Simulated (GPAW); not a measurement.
# Sb (P-1) in GPAW: relaxation of cell and atoms with OLYP+D3

Aim: the relaxation of cell and atoms of Sb with OLYP+D3.

Everything below comes from runs of GPAW 26.7.0. Logs are shortened: lines on timing, memory, paths and dates and some standing lists are left out, and cuts for length are marked. The log counts tension as positive stress, the text compression.

### Step 1. The cell of the first run

The typed cell holds 1 atom: a = 3.137 Å, b = 3.163 Å, c = 3.489 Å, α = 115.70°, β = 116.59°, γ = 90.75°.

This isn't the form of Sb at room conditions, which is rhombohedral.

### Step 2. Relaxation of cell and atoms, OLYP+D3 (cell sheared at random, sigma 0.01, atoms nudged by 0.01 Å)

The input, run.py:

```python
from ase.calculators.mixing import SumCalculator
from ase.filters import FrechetCellFilter
from ase.io import read, write
from ase.optimize import BFGS
from dftd3.ase import DFTD3
from gpaw import GPAW, PW, setup_paths

setup_paths.insert(0, '.')

atoms = read('Sb.cif')

calc = GPAW(mode=PW(600),
            xc='GGA_X_OPTX+GGA_C_LYP',
            kpts={'size': (6, 6, 6), 'gamma': True},
            occupations={'name': 'fermi-dirac', 'width': 0.05},
            nbands=15,
            convergence={'density': 1e-05, 'energy': 1e-05},
            eigensolver='davidson',
            maxiter=150,
            txt='gpaw.txt')
atoms.calc = SumCalculator([calc, DFTD3(method='olyp', damping='d3zero')])
opt = BFGS(FrechetCellFilter(atoms), trajectory='relax.traj', logfile='-')
done = opt.run(fmax=0.02, steps=60)
calc.write('gs.gpw')
write('result.traj', atoms)
print('Converged:', done)
print('Cell:', atoms.cell.cellpar().round(4))
print('Volume:', round(atoms.get_volume(), 4))
print(atoms.get_scaled_positions().round(5))
```

The input, Sb.cif:

```cif
data_Sb
_cell_length_a 3.13680216
_cell_length_b 3.16282202
_cell_length_c 3.48936284
_cell_angle_alpha 115.70085895
_cell_angle_beta 116.58567479
_cell_angle_gamma 90.74870845
_space_group_name_H-M_alt 'P-1'
_space_group_name_Hall '-P 1'
_space_group_IT_number 2
loop_
_space_group_symop_operation_xyz
'x,y,z'
'-x,-y,-z'
loop_
_atom_site_label
_atom_site_type_symbol
_atom_site_symmetry_multiplicity
_atom_site_Wyckoff_symbol
_atom_site_fract_x
_atom_site_fract_y
_atom_site_fract_z
_atom_site_occupancy
Sb1 Sb 1 a 0.0000000000 0.0000000000 0.0000000000 1
```

Potentials or basis: PAW data sets generated in the run's folder for this functional, pw.

Started as:

```sh
gpaw-setup -f GGA_X_OPTX+GGA_C_LYP Sb
OMP_NUM_THREADS=1 python run.py
```

gpaw.txt:

```text
__  _  _
 | _ |_)|_||  |
 |__||  | ||/\| - 26.7.0

Input parameters:
  mode=PW(ecut=600.0),
  convergence={'density': 1e-05, 'energy': 1e-05},
  eigensolver=Davidson(niter=2),
  kpts=MonkhorstPack(size=(6, 6, 6), gamma=True),
  maxiter=150,
  nbands=15,
  occupations=Occupations(name='fermi-dirac', width=0.05),
  xc=XC(name='GGA_X_OPTX+GGA_C_LYP')

Diagonalizing LCAO Hamiltonian
Converting LCAO to pw mode

       Sb

Atoms  # Å, Bohr magnetons
|   | symbol |        x |        y |        z |    initial magnetic moments |
|---|--------|----------|----------|----------|-----------------------------|
| 0 |     Sb | 0.000000 | 0.000000 | 0.000000 | ( 0.0000,  0.0000,  0.0000) |

Unit cell  # Å
| periodic |         x |         y |        z |  lengths |     angles |
|----------|-----------|-----------|----------|----------|------------|
|      yes |  3.136802 |  0.000000 | 0.000000 | 3.136802 | 115.700859 |
|      yes | -0.041329 |  3.162552 | 0.000000 | 3.162822 | 116.585675 |
|      yes | -1.561614 | -1.533778 | 2.717451 | 3.489363 |  90.748708 |

Number of symmetries: 2
Symmetry operations  # r_c * U_cc + t_c -> r_c
|   | kind |            matrix            |
|---|------|------------------------------|
| 0 |  E   |  1, 0, 0,  0, 1, 0,  0, 0, 1 |
| 1 |  i   | -1, 0, 0,  0,-1, 0,  0, 0,-1 |
[... 108 lines left out ...]
SCF iterations
|iter     | |      energy | eigst |  dens |
|---------|-|-------------|-------|-------|
|iter:   1| |   -3.371397 | +0.21 |       |
|iter:   2| |   -3.384639 | -1.07 | -1.75 |
|iter:   3| |   -3.381634 | -2.30 | -1.77 |
|iter:   4| |   -3.381772 | -3.98 | -2.31 |
|iter:   5| |   -3.381859 | -4.72 | -2.78 |
|iter:   6| |   -3.381867c| -5.90 | -3.55 |
|iter:   7| |   -3.381868c| -6.77 | -4.09 |
|iter:   8| |   -3.381868c| -7.52c| -4.69 |
|iter:   9| |   -3.381868c| -8.59c| -5.53c|
[... 38 lines left out ...]
No gap
No difference between direct/indirect transitions

Stress tensor  # eV/Ang^3
|         x |         y |        z |
|-----------|-----------|----------|
| -0.013476 | -0.000474 | 0.001667 |
| -0.000474 | -0.005852 | 0.000865 |
|  0.001667 |  0.000865 | 0.014485 |

Forces  # eV/Ang
|       x |       y |       z |
|---------|---------|---------|
| 0.00000 | 0.00000 | 0.00000 |  # Sb   0

Interpolating wave functions to new cell

       Sb

Atoms  # Å, Bohr magnetons
|   | symbol |         x |         y |         z |    initial magnetic moments |
|---|--------|-----------|-----------|-----------|-----------------------------|
| 0 |     Sb | -0.000000 | -0.000000 | -0.000000 | ( 0.0000,  0.0000,  0.0000) |

Unit cell  # Å
| periodic |         x |         y |         z |  lengths |     angles |
|----------|-----------|-----------|-----------|----------|------------|
|      yes |  3.129333 |  0.000912 | -0.002090 | 3.129334 | 115.784888 |
|      yes | -0.040311 |  3.146741 | -0.000652 | 3.146999 | 116.795218 |
|      yes | -1.560151 | -1.527153 |  2.691747 | 3.465800 |  90.717248 |
[... 165 lines left out ...]
No gap
No difference between direct/indirect transitions

Stress tensor  # eV/Ang^3
|         x |         y |        z |
|-----------|-----------|----------|
| -0.018418 |  0.000169 | 0.001782 |
|  0.000169 | -0.012750 | 0.000608 |
|  0.001782 |  0.000608 | 0.006868 |

Forces  # eV/Ang
|       x |       y |       z |
|---------|---------|---------|
| 0.00000 | 0.00000 | 0.00000 |  # Sb   0

Interpolating wave functions to new cell

       Sb

Atoms  # Å, Bohr magnetons
|   | symbol |         x |         y |         z |    initial magnetic moments |
|---|--------|-----------|-----------|-----------|-----------------------------|
| 0 |     Sb | -0.000000 | -0.000000 | -0.000000 | ( 0.0000,  0.0000,  0.0000) |

Unit cell  # Å
| periodic |         x |         y |         z |  lengths |     angles |
|----------|-----------|-----------|-----------|----------|------------|
|      yes |  3.120204 |  0.001377 | -0.009401 | 3.120218 | 115.983225 |
|      yes | -0.039727 |  3.117251 | -0.001512 | 3.117504 | 117.404068 |
|      yes | -1.562175 | -1.513905 |  2.629547 | 3.412743 |  90.704786 |
[... 586 lines left out ...]
       Sb

Atoms  # Å, Bohr magnetons
|   | symbol |        x |         y |         z |    initial magnetic moments |
|---|--------|----------|-----------|-----------|-----------------------------|
| 0 |     Sb | 0.000000 | -0.000000 | -0.000000 | ( 0.0000,  0.0000,  0.0000) |

Unit cell  # Å
| periodic |         x |         y |         z |  lengths |     angles |
|----------|-----------|-----------|-----------|----------|------------|
|      yes |  3.236730 | -0.113560 | -0.110320 | 3.240600 | 113.512860 |
|      yes | -0.159599 |  3.239115 |  0.058631 | 3.243574 | 120.175381 |
|      yes | -1.650936 | -1.464885 |  2.518817 | 3.349017 |  94.861994 |
[... 115 lines left out ...]
SCF iterations
|iter     | |      energy | eigst |  dens |
|---------|-|-------------|-------|-------|
|iter:   1| |   -3.269422 |       |       |
|iter:   2| |   -3.621998 | +0.51 | -1.20 |
|iter:   3| |-35003744.779771 |+11.55 | -1.20 |
|iter:   4| |    6.992349 | +2.61 | +2.54 |
|iter:   5| |   -3.170912 | +1.09 | -0.97 |
|iter:   6| |   -3.363931 | +0.16 | -1.94 |
|iter:   7| |   -3.397012 | -0.76 | -2.03 |
|iter:   8| |   -3.400333 | -1.75 | -2.18 |
|iter:   9| |   -3.401009 | -2.55 | -3.00 |
|iter:  10| |   -3.401020 | -3.34 | -2.90 |
|iter:  11| |   -3.401018c| -4.06 | -3.23 |
|iter:  12| |   -3.401019c| -4.73 | -3.65 |
|iter:  13| |   -3.401020c| -5.66 | -4.50 |
|iter:  14| |   -3.401020c| -6.75 | -4.71 |
|iter:  15| |   -3.401020c| -7.79c| -5.26c|
[... 183 lines left out ...]
SCF iterations
|iter     | |      energy | eigst |  dens |
|---------|-|-------------|-------|-------|
|iter:   1| |   -3.343431 |       |       |
|iter:   2| |   -3.450531 | -0.04 | -1.49 |
|iter:   3| |-6417642.382982 |+10.19 | -1.48 |
|iter:   4| |   12.212191 | +2.76 | +1.94 |
|iter:   5| |   -3.162074 | +1.16 | -1.04 |
|iter:   6| |   -3.364093 | +0.10 | -1.87 |
|iter:   7| |   -3.387800 | -0.69 | -1.95 |
|iter:   8| |   -3.390593 | -1.73 | -2.07 |
|iter:   9| |   -3.391335 | -2.59 | -2.68 |
|iter:  10| |   -3.391279 | -3.70 | -2.80 |
|iter:  11| |   -3.391247c| -4.51 | -3.14 |
|iter:  12| |   -3.391249c| -5.42 | -3.97 |
|iter:  13| |   -3.391249c| -6.23 | -4.10 |
|iter:  14| |   -3.391249c| -6.89 | -4.17 |
|iter:  15| |   -3.391249c| -7.51c| -4.83 |
|iter:  16| |   -3.391249c| -8.42c| -5.70c|
[... 55 lines left out ...]
       Sb

Atoms  # Å, Bohr magnetons
|   | symbol |        x |         y |         z |    initial magnetic moments |
|---|--------|----------|-----------|-----------|-----------------------------|
| 0 |     Sb | 0.000000 | -0.000000 | -0.000000 | ( 0.0000,  0.0000,  0.0000) |

Unit cell  # Å
| periodic |         x |         y |         z |  lengths |     angles |
|----------|-----------|-----------|-----------|----------|------------|
|      yes |  3.270458 | -0.166631 | -0.137409 | 3.277582 | 112.500409 |
|      yes | -0.215776 |  3.273875 |  0.086469 | 3.282118 | 120.994033 |
|      yes | -1.662781 | -1.431942 |  2.436496 | 3.278995 |  96.743027 |
[... 115 lines left out ...]
SCF iterations
|iter     | |      energy | eigst |  dens |
|---------|-|-------------|-------|-------|
|iter:   1| |   -3.405567 |       |       |
|iter:   2| |   -3.420996 | -0.92 | -1.81 |
|iter:   3| |-3102297.457284 |+10.56 | -1.80 |
|iter:   4| |    8.027500 | +2.66 | +1.56 |
|iter:   5| |   -3.236773 | +0.99 | -1.26 |
|iter:   6| |   -3.387287 | -0.10 | -2.14 |
|iter:   7| |   -3.402343 | -1.29 | -2.27 |
|iter:   8| |   -3.403562 | -2.21 | -2.51 |
|iter:   9| |   -3.403825 | -3.14 | -2.69 |
|iter:  10| |   -3.403857 | -4.06 | -3.33 |
|iter:  11| |   -3.403857c| -5.04 | -3.67 |
|iter:  12| |   -3.403857c| -6.06 | -4.40 |
|iter:  13| |   -3.403857c| -7.00 | -4.39 |
|iter:  14| |   -3.403857c| -7.86c| -4.60 |
|iter:  15| |   -3.403857c| -8.57c| -5.20c|
[... 55 lines left out ...]
       Sb

Atoms  # Å, Bohr magnetons
|   | symbol |        x |         y |         z |    initial magnetic moments |
|---|--------|----------|-----------|-----------|-----------------------------|
| 0 |     Sb | 0.000000 | -0.000000 | -0.000000 | ( 0.0000,  0.0000,  0.0000) |

Unit cell  # Å
| periodic |         x |         y |         z |  lengths |     angles |
|----------|-----------|-----------|-----------|----------|------------|
|      yes |  3.169377 | -0.072798 | -0.051810 | 3.170636 | 114.286417 |
|      yes | -0.118886 |  3.167810 |  0.053556 | 3.170493 | 118.969090 |
|      yes | -1.583718 | -1.453013 |  2.482236 | 3.283429 |  93.479957 |
[... 188 lines left out ...]
       Sb

Atoms  # Å, Bohr magnetons
|   | symbol |        x |         y |         z |    initial magnetic moments |
|---|--------|----------|-----------|-----------|-----------------------------|
| 0 |     Sb | 0.000000 | -0.000000 | -0.000000 | ( 0.0000,  0.0000,  0.0000) |

Unit cell  # Å
| periodic |         x |         y |         z |  lengths |     angles |
|----------|-----------|-----------|-----------|----------|------------|
|      yes |  3.231485 | -0.130290 | -0.101310 | 3.235697 | 113.032178 |
|      yes | -0.178538 |  3.237013 |  0.078831 | 3.242891 | 120.093799 |
|      yes | -1.629604 | -1.437099 |  2.462657 | 3.284135 |  95.505314 |
[... 715 lines left out ...]
SCF iterations
|iter     | |      energy | eigst |  dens |
|---------|-|-------------|-------|-------|
|iter:   1| |   -3.466102 |       |       |
|iter:   2| |   -3.608895 | +0.11 | -1.43 |
|iter:   3| |-36735917.423809 |+11.96 | -1.42 |
|iter:   4| |   14.108871 | +2.88 | +2.44 |
|iter:   5| |   -3.169230 | +1.26 | -1.02 |
|iter:   6| |   -3.480751 | +0.25 | -1.90 |
|iter:   7| |   -3.515015 | -0.80 | -1.99 |
|iter:   8| |   -3.517398 | -1.98 | -2.11 |
|iter:   9| |   -3.517837 | -2.75 | -2.47 |
|iter:  10| |   -3.517973 | -3.21 | -2.64 |
|iter:  11| |   -3.518011 | -4.00 | -3.38 |
|iter:  12| |   -3.518022c| -4.95 | -3.63 |
|iter:  13| |   -3.518021c| -5.83 | -4.28 |
|iter:  14| |   -3.518022c| -6.39 | -4.87 |
|iter:  15| |   -3.518022c| -7.13 | -4.66 |
|iter:  16| |   -3.518022c| -8.02c| -5.32c|
[... 183 lines left out ...]
SCF iterations
|iter     | |      energy | eigst |  dens |
|---------|-|-------------|-------|-------|
|iter:   1| |   -3.187496 |       |       |
|iter:   2| |   -3.969816 | +0.86 | -1.06 |
|iter:   3| |-8481095.494809 |+11.07 | -1.05 |
|iter:   4| |   12.597563 | +2.75 | +2.14 |
|iter:   5| |   -3.253794 | +1.33 | -0.77 |
|iter:   6| |   -3.539709 | +0.20 | -1.67 |
|iter:   7| |   -3.567565 | -0.61 | -1.96 |
|iter:   8| |   -3.572956 | -1.76 | -2.20 |
|iter:   9| |   -3.573780 | -2.44 | -2.93 |
|iter:  10| |   -3.573997 | -3.16 | -3.28 |
|iter:  11| |   -3.574031 | -4.15 | -3.69 |
|iter:  12| |   -3.574036c| -5.20 | -4.21 |
|iter:  13| |   -3.574037c| -5.85 | -4.45 |
|iter:  14| |   -3.574037c| -6.91 | -4.53 |
|iter:  15| |   -3.574038c| -7.63c| -5.00c|
[... 2865 lines left out ...]
Forces  # eV/Ang
|       x |       y |       z |
|---------|---------|---------|
| 0.00000 | 0.00000 | 0.00000 |  # Sb   0

# Writing to gs.gpw (mode='')
```

It took 19 min on 1 thread of Arm Neoverse V1, shared host; peak memory 0.29 GiB.

What came out:

```yaml
Free_energy: -4.4327 eV
Relaxed_volume: 27.95 Å³/atom
Relaxed_cell: a = 4.291 Å, b = 4.292 Å, c = 3.037 Å, α = 90.08°, β = 135.05°, γ = 119.91°
Space_group_after_relaxing_to_0.05_Å: Pm-3m (No. 221)
Energy_gained_by_relaxing: 272.9 meV/atom
Ionic_steps: 28
Pressure_after_relaxing: 0.1 GPa
Band_gap_on_the_k_mesh: none (metal or under the smearing width)
Dispersion_energy_per_atom: -0.827 eV
```

The path:
| step | energy change (eV) | largest force (eV/Å) | pressure (GPa) | volume (Å³) |
| --- | --- | --- | --- | --- |
| 1 | 0.0000 | 0.0000 | -2.41 | 26.96 |
| 2 | -0.0077 | 0.0000 | -1.55 | 26.49 |
| 3 | -0.0150 | 0.0000 | 0.46 | 25.52 |
| 4 | -0.0159 | 0.0000 | 0.33 | 25.55 |
| 5 | 0.0265 | 0.0000 | -0.68 | 26.52 |
| 6 | -0.0270 | 0.0000 | -1.43 | 26.04 |
| 7 | -0.0214 | 0.0000 | -0.90 | 26.02 |
| 8 | -0.0393 | 0.0000 | -0.50 | 25.64 |
| 9 | -0.0107 | 0.0000 | 1.41 | 24.88 |
| 10 | -0.0387 | 0.0000 | -0.35 | 25.53 |
| 11 | 0.0272 | 0.0000 | 0.57 | 26.52 |
| 12 | -0.1142 | 0.0000 | -0.05 | 28.69 |
| 13 | -0.1733 | 0.0000 | -0.60 | 28.22 |
| 14 | -0.1949 | 0.0000 | -2.84 | 29.93 |
| 15 | -0.2403 | 0.0000 | -0.66 | 28.50 |
| 16 | -0.2521 | 0.0000 | -0.58 | 28.51 |
| 17 | -0.2576 | 0.0000 | -0.20 | 28.33 |
| 18 | -0.2626 | 0.0000 | 0.20 | 28.07 |
| 19 | -0.2687 | 0.0000 | 0.36 | 27.89 |
| 20 | -0.2691 | 0.0000 | 0.52 | 27.79 |
| 21 | -0.2717 | 0.0000 | 0.01 | 27.99 |
| 22 | -0.2719 | 0.0000 | -0.11 | 28.04 |
| 23 | -0.2722 | 0.0000 | -0.25 | 28.11 |
| 24 | -0.2725 | 0.0000 | -0.24 | 28.10 |
| 25 | -0.2727 | 0.0000 | -0.13 | 28.04 |
| 26 | -0.2728 | 0.0000 | -0.05 | 28.00 |
| 27 | -0.2728 | 0.0000 | 0.04 | 27.96 |
| 28 | -0.2729 | 0.0000 | 0.05 | 27.95 |

Final structure:
```yaml
crystal:
  lattice:
    - [4.11898, -1.03511, -0.61518]
    - [-1.11633, 4.10909, 0.54013]
    - [-2.15981, -0.84861, 1.95924]
  atoms:
    - { symbol: Sb, position: [0.00000, 0.00000, 0.00000] }
```

Levels at points of the mesh, in eV from the Fermi level:
| k point | band 5 | band 6 | band 7 | band 8 | band 9 | band 10 |
| --- | --- | --- | --- | --- | --- | --- |
| (0.00, 0.00, 0.00) | -29.92 | -13.17 | 3.12 | 3.14 | 3.17 | 6.82 |
| (0.00, 0.00, 0.50) | -29.83 | -4.40 | -2.09 | -2.08 | -2.05 | 4.50 |
| (0.00, 0.50, 0.00) | -29.91 | -10.50 | -6.29 | 5.33 | 5.38 | 9.32 |
| (0.00, 0.50, 0.50) | -29.83 | -7.64 | -4.15 | -4.12 | 1.78 | 7.67 |
| (0.50, 0.00, 0.00) | -29.83 | -7.64 | -4.14 | -4.12 | 1.78 | 7.66 |
| (0.50, 0.00, 0.50) | -29.91 | -10.51 | -6.29 | 5.34 | 5.38 | 9.32 |
| (0.50, 0.50, 0.00) | -29.91 | -10.49 | -6.30 | 5.35 | 5.37 | 9.32 |
| (0.50, 0.50, 0.50) | -29.83 | -7.66 | -4.15 | -4.13 | 1.78 | 7.69 |

Caveat: the k mesh is coarse (spacing up to 0.39 Å⁻¹), so the values aren't converged; the real-space grid changes only in steps as the cell moves; pairwise dispersion overbinds metals, which lowers pressure and volume.
